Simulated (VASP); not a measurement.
# SrFeO3 (Pm-3m) in VASP: a series of runs, part 2 of 2

VASP 6.6.1. Earlier steps stand in the parts before.

## Step 3: Equation of state, r2SCAN, collinear spin, ferromagnetic start, 10.78 Å³/atom (volume scaled by 0.96)

Contents of INCAR:

```
ALGO = Normal
EDIFF = 1E-6
ENCUT = 520
ISIF = 2
ISMEAR = -1
ISPIN = 2
LASPH = T
LCHARG = F
LMAXMIX = 4
LMIXTAU = T
LORBIT = 11
LREAL = F
LWAVE = F
MAGMOM = 0 3 0 0 0
METAGGA = R2SCAN
NELM = 120
PREC = Accurate
SIGMA = 0.05
```

Contents of KPOINTS:

```
k-points
0
Gamma
  7 7 7
```

Contents of POSCAR:

```
SrFeO3
1.0
    3.7770667230      0.0000000000      0.0000000000
    0.0000000000      3.7770667230      0.0000000000
    0.0000000000      0.0000000000      3.7770667230
Sr Fe O
1 1 3
Direct
    0.0000000000      0.0000000000      0.0000000000
    0.5000000000      0.5000000000      0.5000000000
    0.5000000000      0.5000000000      0.0000000000
    0.5000000000      0.0000000000      0.5000000000
    0.0000000000      0.5000000000      0.5000000000
```

Potentials or basis: VASP PAW PBE potentials, release 64 (Sr_sv, Fe, O).

On the command line:

```
cat potpaw_PBE.64/Sr_sv/POTCAR potpaw_PBE.64/Fe/POTCAR potpaw_PBE.64/O/POTCAR > POTCAR
mpirun -np 1 vasp_std > vasp.out
```

The run converged. Its results:

* Free energy: -58.6828 eV
* Pressure: 8.5 GPa
* Band gap on the k mesh: none (metal or under the smearing width)
* Net moment: 3.87 μB per cell
* Site moments: Sr +0.01; Fe +3.30; O +0.14 μB
* Valence electrons inside the program's atomic spheres: Sr 8.12; Fe 7.21; O 5.06

Caveat: the PAW data sets were made with another functional, which shifts forces and pressure a little; a cell with one magnetic atom can't hold antiferromagnetic order, which such compounds often take; semilocal functionals often make such compounds metallic where correlation or magnetic order opens a gap, which also shifts bond lengths.

## Step 4: Equation of state, r2SCAN, collinear spin, ferromagnetic start, 11.00 Å³/atom (volume scaled by 0.98)

Contents of INCAR:

```
PREC = Accurate
ENCUT = 520
EDIFF = 1E-6
ISMEAR = -1
SIGMA = 0.05
LREAL = False
LASPH = True
NELM = 100
ALGO = Normal
ISIF = 2
LWAVE = False
LCHARG = False
ISPIN = 2
MAGMOM = 0 3 0 0 0
LORBIT = 11
LMAXMIX = 4
METAGGA = R2SCAN
LMIXTAU = True
```

Contents of KPOINTS:

```
regular mesh
0
Gamma
  7 7 7
```

Changes to POSCAR since step 3:

```diff
@@ -2,5 +2,5 @@
 1.0
-    3.7770667230      0.0000000000      0.0000000000
-    0.0000000000      3.7770667230      0.0000000000
-    0.0000000000      0.0000000000      3.7770667230
+    3.8031162822      0.0000000000      0.0000000000
+    0.0000000000      3.8031162822      0.0000000000
+    0.0000000000      0.0000000000      3.8031162822
 Sr Fe O
```

On the command line:

```
cat potpaw_PBE.64/Sr_sv/POTCAR potpaw_PBE.64/Fe/POTCAR potpaw_PBE.64/O/POTCAR > POTCAR
mpirun -np 1 vasp_std > vasp.out
```

It converged, with:

| Property | Result |
| --- | --- |
| Free energy | -58.7292 eV |
| Pressure | 4.3 GPa |
| Band gap on the k mesh | none (metal or under the smearing width) |
| Net moment | 3.88 μB per cell |
| Site moments | Sr +0.01; Fe +3.32; O +0.14 μB |
| Valence electrons inside the program's atomic spheres | Sr 8.11; Fe 7.14; O 5.05 |

Caveat: the PAW data sets were made with another functional, which shifts forces and pressure a little; a cell with one magnetic atom can't hold antiferromagnetic order, which such compounds often take; semilocal functionals often make such compounds metallic where correlation or magnetic order opens a gap, which also shifts bond lengths.

## Step 5: Equation of state, r2SCAN, collinear spin, ferromagnetic start, 11.45 Å³/atom (volume scaled by 1.02)

Contents of INCAR:

```
  PREC = Accurate
  ENCUT = 520
  EDIFF = 1E-6
  ISMEAR = -1
  SIGMA = 0.05
  LREAL = F
  LASPH = T
  NELM = 120
  ALGO = Normal
  ISIF = 2
  LWAVE = F
  LCHARG = F
  ISPIN = 2
  MAGMOM = 0 3 0 0 0
  LORBIT = 11
  LMAXMIX = 4
  METAGGA = R2SCAN
  LMIXTAU = T
```

Contents of KPOINTS:

```
Automatic mesh
0
Gamma
  7 7 7
```

Changes to POSCAR since step 4:

```diff
@@ -2,5 +2,5 @@
 1.0
-    3.8031162822      0.0000000000      0.0000000000
-    0.0000000000      3.8031162822      0.0000000000
-    0.0000000000      0.0000000000      3.8031162822
+    3.8541709150      0.0000000000      0.0000000000
+    0.0000000000      3.8541709150      0.0000000000
+    0.0000000000      0.0000000000      3.8541709150
 Sr Fe O
```

On the command line:

```
cat potpaw_PBE.64/Sr_sv/POTCAR potpaw_PBE.64/Fe/POTCAR potpaw_PBE.64/O/POTCAR > POTCAR
mpirun -np 1 vasp_std > vasp.out
```

It converged, with:

```yaml
Free_energy: -58.7417 eV
Pressure: -2.6 GPa
Band_gap_on_the_k_mesh: none (metal or under the smearing width)
Net_moment: 3.93 μB per cell
Site_moments: Sr +0.00; Fe +3.39; O +0.13 μB
Valence_electrons_inside_the_program's_atomic_spheres: Sr 8.08; Fe 7.01; O 5.03
```

Caveat: the PAW data sets were made with another functional, which shifts forces and pressure a little; a cell with one magnetic atom can't hold antiferromagnetic order, which such compounds often take; semilocal functionals often make such compounds metallic where correlation or magnetic order opens a gap, which also shifts bond lengths.

## Step 6: Equation of state, r2SCAN, collinear spin, ferromagnetic start, 11.67 Å³/atom (volume scaled by 1.04)

Contents of INCAR:

```
  ALGO = Normal
  EDIFF = 1E-6
  ENCUT = 520
  ISIF = 2
  ISMEAR = -1
  ISPIN = 2
  LASPH = True
  LCHARG = False
  LMAXMIX = 4
  LMIXTAU = True
  LORBIT = 11
  LREAL = False
  LWAVE = False
  MAGMOM = 0 3 0 0 0
  METAGGA = R2SCAN
  NELM = 120
  PREC = Accurate
  SIGMA = 0.05
```

Contents of KPOINTS:

```
k-points
0
Gamma
  7 7 7
```

Changes to POSCAR since step 5:

```diff
@@ -2,5 +2,5 @@
 1.0
-    3.8541709150      0.0000000000      0.0000000000
-    0.0000000000      3.8541709150      0.0000000000
-    0.0000000000      0.0000000000      3.8541709150
+    3.8791987002      0.0000000000      0.0000000000
+    0.0000000000      3.8791987002      0.0000000000
+    0.0000000000      0.0000000000      3.8791987002
 Sr Fe O
```

Potentials or basis: VASP PAW PBE potentials, release 64 (Sr_sv, Fe, O).

On the command line:

```
cat potpaw_PBE.64/Sr_sv/POTCAR potpaw_PBE.64/Fe/POTCAR potpaw_PBE.64/O/POTCAR > POTCAR
mpirun -np 1 vasp_std > vasp.out
```

Results (log left out):

```
Free energy                                           : -58.7146 eV
Pressure                                              : -5.5 GPa
Band gap on the k mesh                                : none (metal or under the smearing width)
Net moment                                            : 3.96 μB per cell
Site moments                                          : Sr +0.00; Fe +3.43; O +0.13 μB
Valence electrons inside the program's atomic spheres : Sr 8.07; Fe 6.96; O 5.02
```

Caveat: the PAW data sets were made with another functional, which shifts forces and pressure a little; a cell with one magnetic atom can't hold antiferromagnetic order, which such compounds often take; semilocal functionals often make such compounds metallic where correlation or magnetic order opens a gap, which also shifts bond lengths.

## Step 7: Equation of state, r2SCAN, collinear spin, ferromagnetic start, 11.90 Å³/atom (volume scaled by 1.06)

Contents of INCAR:

```
SYSTEM = SrFeO3
  PREC = Accurate
  ENCUT = 520
  EDIFF = 1E-7
  ISMEAR = -1
  SIGMA = 0.05
  LREAL = .False.
  LASPH = .True.
  NELM = 150
  ALGO = Normal
  ISIF = 2
  LWAVE = .False.
  LCHARG = .False.
  ISPIN = 2
  MAGMOM = 0 3 0 0 0
  LORBIT = 11
  LMAXMIX = 4
  METAGGA = R2SCAN
  LMIXTAU = .True.
```

Contents of KPOINTS:

```
regular mesh
0
Gamma
  7 7 7
  0 0 0
```

Changes to POSCAR since step 6:

```diff
@@ -2,5 +2,5 @@
 1.0
-    3.8791987002      0.0000000000      0.0000000000
-    0.0000000000      3.8791987002      0.0000000000
-    0.0000000000      0.0000000000      3.8791987002
+    3.9039076383      0.0000000000      0.0000000000
+    0.0000000000      3.9039076383      0.0000000000
+    0.0000000000      0.0000000000      3.9039076383
 Sr Fe O
```

On the command line:

```
cat potpaw_PBE.64/Sr_sv/POTCAR potpaw_PBE.64/Fe/POTCAR potpaw_PBE.64/O/POTCAR > POTCAR
mpirun -np 1 vasp_std > vasp.out
```

The run converged. Its results:

```
Free energy                                           : -58.6681 eV
Pressure                                              : -8.1 GPa
Band gap on the k mesh                                : none (metal or under the smearing width)
Net moment                                            : 3.98 μB per cell
Site moments                                          : Sr +0.00; Fe +3.46; O +0.13 μB
Valence electrons inside the program's atomic spheres : Sr 8.05; Fe 6.90; O 5.01
```

Caveat: the PAW data sets were made with another functional, which shifts forces and pressure a little; a cell with one magnetic atom can't hold antiferromagnetic order, which such compounds often take; semilocal functionals often make such compounds metallic where correlation or magnetic order opens a gap, which also shifts bond lengths.

## Step 8: Equation of state, r2SCAN, collinear spin, ferromagnetic start

Potentials or basis: VASP PAW PBE potentials, release 64 (Sr_sv, Fe, O).

This step only gathers the single runs of the series.

What came out:

```yaml
Equilibrium_volume: 11.28 Å³/atom
Bulk_modulus: 169 GPa
Pressure_derivative_of_the_bulk_modulus: 5.2
```

Energy against volume, from the lowest point:
```
volume (Å³/atom)  energy (meV/atom)
          10.552              28.42
          10.777              12.98
          11.001               3.70
          11.226               0.00
          11.450               1.20
          11.675               6.62
          11.899              15.91
```

Caveat: the PAW data sets were made with another functional, which shifts forces and pressure a little.
